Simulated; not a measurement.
Here is a calculation.

input.yaml

```yaml
crystal:
  lattice:
    - [1.4021288975, 0.8095194964, 6.9742947559]
    - [-1.4021288975, 0.8095194964, 6.9742947559]
    - [0.0, -1.6190389928, 6.9742947559]
  atoms:
    - { symbol: Ni, position: [0.0, 0.0, 0.0], spin: 1.0 }
    - { symbol: O, position: [0.378789, 0.378789, 0.378789] }
    - { symbol: O, position: [0.621211, 0.621211, 0.621211] }
hamiltonian:
  xc: pbe
  pseudopotentials: { kind: paw }
magnetization:
  spin_polarized: true
kpoints:
  mp_grid: { grid: [11, 11, 11] }
scf:
  occupations: { method: fermi_dirac, width: 0.05 }
output:
  forces: true
  stress: true
  eigenvalues: true
```

Potentials or basis: built-in PAW.

Launch:

```sh
$ dft run input.yaml --threads 2 --pin off --max-ram 5120MiB --backend cpu --events-out ev --progress --plain --runs-dir out
```

**Question.** What does it give for the largest force?

**Answer.** 0.029 eV/Å.

**Question.** What does it give for the net moment?

**Answer.** 0.00 μB per cell.

**Question.** Estimate the pressure.

**Answer.** 0.9 GPa.

**Question.** What does it give for the absolute moment?

**Answer.** 0.00 μB per cell.

Stress tensor (GPa, compression positive):
```
 1.39  0.00  0.00
 0.00  1.39  0.00
 0.00  0.00 -0.21
```

Caveat: odd divisions of the mesh miss points on the zone boundary, where band edges often lie, so the gap on the mesh can be too wide; the pressure holds a Pulay correction of +0.6 GPa for the finite cutoff; the starting moments weren't kept.
